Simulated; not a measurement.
**Zr: relaxation of cell and atoms with PBEsol**

Crystal: Zr.

```
Zr
1.0
     3.23200    0.00000    0.00000
    -1.61600    2.79899    0.00000
     0.00000    0.00000    5.14700
Zr
2
Cartesian
  1.6160 0.9330 3.8603
  0.0000 1.8660 1.2868
```

```yaml
Program: an electronic-structure code
Task: relaxation of cell and atoms
Functional: PBEsol
Potentials_or_basis: built-in PAW
Cutoff: "420 eV (not typed: the program's choice for these potentials)"
k_mesh: 9 × 9 × 5
Occupations: fermi-dirac, width 0.05 eV
Spin: no spin polarisation
Target_pressure: 20 GPa
Target_pressure_GPa: 20
```

| Item | Value |
| --- | --- |
| Relaxed volume | 19.15 Å³/atom |
| Relaxed cell | a = 2.994 Å, b = 2.994 Å, c = 4.934 Å, α = 90.00°, β = 90.00°, γ = 120.00° |
| Space group after relaxing (to 0.05 Å) | P6_3/mmc (No. 194) |
| Energy change on relaxing (the enthalpy is what falls) | +175.3 meV/atom |
| Ionic steps | 7 |
| Pressure after relaxing | 20.0 GPa |
| Band gap on the k mesh | none (metal or under the smearing width) |

The path:
```tsv
step	energy change (eV)	largest force (eV/Å)	volume (Å³)
1	0.0000	0.0000	46.56
2	0.1673	0.0000	40.17
3	0.3912	0.0000	38.01
4	0.3541	0.0000	38.28
5	0.3541	0.0000	38.28
6	0.3501	0.0000	38.31
7	0.3507	0.0000	38.31
```

Final structure:
```
CELL_PARAMETERS angstrom
2.99416 0.00000 0.00000
-1.49708 2.59302 0.00000
0.00000 0.00000 4.93430
ATOMIC_POSITIONS crystal
Zr 0.66667 0.33333 0.75000
Zr 0.33333 0.66667 0.25000
```

Levels at points of the mesh, in eV from the Fermi level:
| k point | band 10 | band 11 | band 12 | band 13 | band 14 | band 15 |
| --- | --- | --- | --- | --- | --- | --- |
| (0.00, 0.00, 0.00) | -3.56 | 0.71 | 0.93 | 0.93 | 1.74 | 1.74 |

Wall time 2.2 s on 2 threads of AMD EPYC 9R45 96-Core Processor (Zen 5) (shared host), peak memory 0.41 GiB.

Caveat: the volume moved by over 15 %; the plane-wave basis is chosen anew once the cell has moved, so the energies of steps on either side of that aren't comparable; the PAW data sets come from PBE, with cores solved anew for the run's functional, which leaves a small shift of forces and pressure.
